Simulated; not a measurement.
## Computed properties of HgF2

```
Hg F
1.0
     0.00000    2.77000    2.77000
     2.77000    0.00000    2.77000
     2.77000    2.77000    0.00000
Hg F
1 2
Cartesian
  0.0000 0.0000 0.0000
  1.3850 1.3850 1.3850
  4.1550 4.1550 4.1550
```

Atoms are numbered in the order listed.

The conventional cell has a = 5.540 Å, b = 5.540 Å, c = 5.540 Å, α = 90.00°, β = 90.00°, γ = 90.00°. Hg (atom 1) is surrounded by 8 F at 2.40 Å. F (atom 2) has 4 Hg at 2.40 Å as nearest neighbours.

The geometry is COD entry 1010580, unchecked; take it as a test cell. It is an old determination, and later ones may differ.

No spin–orbit coupling, which matters for the heavy atoms here.

Methods: DFT, PBE, all-electron LAPW, scalar-relativistic; DFT, PBE, PAW with the program's default frozen-core files, scalar-relativistic.

For LAPW: a Γ-centred 8×8×8 k mesh, Fermi–Dirac smearing of 0.02 eV, basis error target 0.5 meV/atom, no spin polarisation. PAW takes a cutoff of 420 eV at this cell. The runs share mesh, smearing and spin set-up. Values come from LAPW unless marked.

```json
{
 "Pressure at this cell": "5.45 GPa",
 "Band gap": "0.94 eV, direct at Γ",
 "Löwdin charges (with 0.13 e of the cell spilling out of the atomic basis, so their sizes and signs hang on that basis)": "Hg1 1.44, F2 -0.65 e",
 "Bader charges (from the PAW run)": "Hg1 +1.31, F2 -0.65 e",
 "Volume per atom": "14.17 Å³"
}
```

Timing: of two timed runs behind this (inputs of 3 atoms), the shorter took 32 s of wall time and the longer 34 s, on one thread (processor not recorded). Launch command: `dft run input.yaml --threads 1 --pin off --max-ram 3072MiB --backend cpu --events-out ev --progress --plain --runs-dir out`. The program was a development build.
